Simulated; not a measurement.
Geometry optimisation: input, command and trajectory.

```yaml
crystal:
  lattice:
    - [0.0, 5.3845548928, 5.3845548928]
    - [5.3845548928, 0.0, 5.3845548928]
    - [5.3845548928, 5.3845548928, 0.0]
  atoms:
    - { symbol: Cs, position: [0.25, 0.25, 0.25] }
    - { symbol: Cs, position: [0.75, 0.75, 0.75] }
    - { symbol: In, position: [0.0, 0.0, 0.0] }
    - { symbol: Ag, position: [0.5, 0.5, 0.5] }
    - { symbol: Cl, position: [0.7589960559, 0.2410039441, 0.2410039441] }
    - { symbol: Cl, position: [0.2410039441, 0.7589960559, 0.2410039441] }
    - { symbol: Cl, position: [0.2410039441, 0.7589960559, 0.7589960559] }
    - { symbol: Cl, position: [0.7589960559, 0.2410039441, 0.7589960559] }
    - { symbol: Cl, position: [0.2410039441, 0.2410039441, 0.7589960559] }
    - { symbol: Cl, position: [0.7589960559, 0.7589960559, 0.2410039441] }
basis:
  ecutwfc: 420
kpoints:
  mp_grid: { grid: [6, 6, 6] }
hamiltonian:
  xc: pbe
scf:
  occupations: { method: gaussian, width: 0.02 }
output:
  forces: true
  stress: true
  eigenvalues: true
relax:
  adjacent_minimum: "off"
  f_tol: 0.01
  max_steps: 30
```

```bash
dft run input.yaml --threads 2 --pin off --max-ram 5120MiB --backend cpu --events-out ev --progress --plain --runs-dir out
```

The calculation used DFT PBE, scalar-relativistic, plane waves, PAW.

The volume is held at 1.03 times that of the relaxed cell.

Of 3 frames 3 are shown, positions in Å and forces in eV/Å; the SCF threshold varies from step to step.

```xyz
10
Lattice="0.0000 5.3846 5.3846 5.3846 0.0000 5.3846 5.3846 5.3846 0.0000" Properties=species:S:1:pos:R:3:forces:R:3 pbc="T T T" step=1 free_energy_over_end_meV_per_atom=0.42
Cs    2.6923    2.6923    2.6923    0.0000    0.0000    0.0000
Cs    8.0768    8.0768    8.0768    0.0000    0.0000    0.0000
In    0.0000    0.0000    0.0000    0.0000    0.0000    0.0000
Ag    5.3846    5.3846    5.3846    0.0000    0.0000    0.0000
Cl    2.5954    5.3846    5.3846   -0.1021    0.0000    0.0000
Cl    5.3846    2.5954    5.3846    0.0000   -0.1021    0.0000
Cl    8.1737    5.3846    5.3846    0.1021    0.0000    0.0000
Cl    5.3846    8.1737    5.3846    0.0000    0.1021    0.0000
Cl    5.3846    5.3846    2.5954    0.0000    0.0000   -0.1021
Cl    5.3846    5.3846    8.1737    0.0000    0.0000    0.1021
10
Lattice="0.0000 5.3846 5.3846 5.3846 0.0000 5.3846 5.3846 5.3846 0.0000" Properties=species:S:1:pos:R:3:forces:R:3 pbc="T T T" step=2 free_energy_over_end_meV_per_atom=0.00
Cs    2.6923    2.6923    2.6923    0.0000    0.0000    0.0000
Cs    8.0768    8.0768    8.0768    0.0000    0.0000    0.0000
In    0.0000    0.0000    0.0000    0.0000    0.0000    0.0000
Ag    5.3846    5.3846    5.3846    0.0000    0.0000    0.0000
Cl    2.5816    5.3846    5.3846    0.0025    0.0000    0.0000
Cl    5.3846    2.5816    5.3846    0.0000    0.0025    0.0000
Cl    8.1875    5.3846    5.3846   -0.0025    0.0000    0.0000
Cl    5.3846    8.1875    5.3846    0.0000   -0.0025    0.0000
Cl    5.3846    5.3846    2.5816    0.0000    0.0000    0.0025
Cl    5.3846    5.3846    8.1875    0.0000    0.0000   -0.0025
10
Lattice="0.0000 5.3846 5.3846 5.3846 0.0000 5.3846 5.3846 5.3846 0.0000" Properties=species:S:1:pos:R:3:forces:R:3 pbc="T T T" step=3 free_energy_over_end_meV_per_atom=0.00
Cs    2.6923    2.6923    2.6923    0.0000    0.0000    0.0000
Cs    8.0768    8.0768    8.0768    0.0000    0.0000    0.0000
In    0.0000    0.0000    0.0000    0.0000    0.0000    0.0000
Ag    5.3846    5.3846    5.3846    0.0000    0.0000    0.0000
Cl    2.5816    5.3846    5.3846    0.0025    0.0000    0.0000
Cl    5.3846    2.5816    5.3846    0.0000    0.0025    0.0000
Cl    8.1875    5.3846    5.3846   -0.0025    0.0000    0.0000
Cl    5.3846    8.1875    5.3846    0.0000   -0.0025    0.0000
Cl    5.3846    5.3846    2.5816    0.0000    0.0000    0.0025
Cl    5.3846    5.3846    8.1875    0.0000    0.0000   -0.0025
```

The PBE relaxation behind this (10 atoms in its input) took 51 s (wall time) on 2 threads (processor not recorded). The program was a development build.
